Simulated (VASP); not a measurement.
Crystal: TaSe2.

```
Ta Se
1.0
     3.50985    0.00000    0.00000
    -1.75492    3.03962    0.00000
     0.00000    0.00000    6.59960
Ta Se
1 2
Direct
  0.00000 0.00000 0.00000
  0.33333 0.66667 0.24661
  0.66667 0.33333 0.75339
```

The cell is a database's computed one.

- Program: VASP 6.6.1
- Task: single point
- Functional: PBE
- Potentials or basis: VASP PAW PBE potentials, release 64 (Ta_pv, Se)
- Cutoff: 520 eV
- k mesh: 9 × 9 × 4
- Occupations: fermi-dirac, width 0.05 eV
- Spin: no spin polarisation

On this cell: pressure 1.4 GPa; largest force 0.332 eV/Å; band gap on the k mesh none (metal or under the smearing width).

The same run follows on a disturbed copy (atoms moved at random, drawn with an rms of 0.05 Å):

```
Ta Se
1.0
     3.50985    0.00000    0.00000
    -1.75492    3.03962    0.00000
     0.00000    0.00000    6.59960
Ta Se
1 2
Cartesian
  -0.0434 -0.0292 -0.0185
  -0.0482 2.0624 1.6143
  1.7540 1.0177 4.9785
```

**Question.** What does the disturbed cell give?

**Answer.** The energy (extrapolated to zero smearing) moves by +7.7 meV/atom; pressure 2.2 GPa; largest force 0.687 eV/Å; band gap on the k mesh none (metal or under the smearing width).

Forces in eV/Å, atoms in the order of the input:
```
Ta   0.119  0.291  0.310
Se   0.106 -0.237  0.337
Se  -0.224 -0.054 -0.647
```

Stress tensor (GPa, compression positive):
```
 1.54 -0.48  1.18
-0.48  1.10 -0.67
 1.18 -0.67  3.98
```

Caveats: this functional lacks dispersion, which binds the layers, so the pressure and a relaxed spacing across them are unreliable (some runs).

Cost: of two timed runs behind this (PBE single point; inputs of 3 atoms), the shorter needed 36 s of wall time and the longer 2.6 min, on one MPI rank of Intel Xeon Platinum 8488C (Sapphire Rapids). Launch command: `mpirun -np 1 vasp_std > vasp.out`. The hosts were shared, so the times are rough.
